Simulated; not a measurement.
Crystal: TlBr.

```
Tl Br
1.0
     3.98000    0.00000    0.00000
     0.00000    3.98000    0.00000
     0.00000    0.00000    3.98000
Tl Br
1 1
Cartesian
  0.0000 0.0000 0.0000
  1.9900 1.9900 1.9900
```

Base run:

```yaml
Program: an electronic-structure code
Functional: PBE0
Potentials_or_basis: built-in PAW
Cutoff: "420 eV (not typed: the program's choice for these potentials)"
k_mesh: 6 × 6 × 6
Occupations: fermi-dirac, width 0.05 eV
Spin: no spin polarisation
```

Its results: band gap on the k mesh 3.17 eV, direct; pressure 0.8 GPa.

Problem. The run is repeated on the same cell with these changes: functional from PBE0 to HSE06. What comes out?

Solution. Band gap on the k mesh 2.55 eV, direct; pressure 0.9 GPa.

Caveats: spin-orbit coupling is left out, which as a rule narrows the gap of such compounds by several tenths of an eV; the PAW data sets come from PBE, with cores solved anew for the run's functional, which leaves a small shift of forces and pressure; the thresholds are loose for stress.

Wall time of the runs with 2 atoms in the input: PBE0 band structure, 30 s; HSE06 band structure, 36 s. They ran on one NVIDIA H100 GPU, with 2 threads of AMD EPYC 7R13 (Zen 3). Each time covers all that its run computed. The hosts were shared, and the program was a development build.
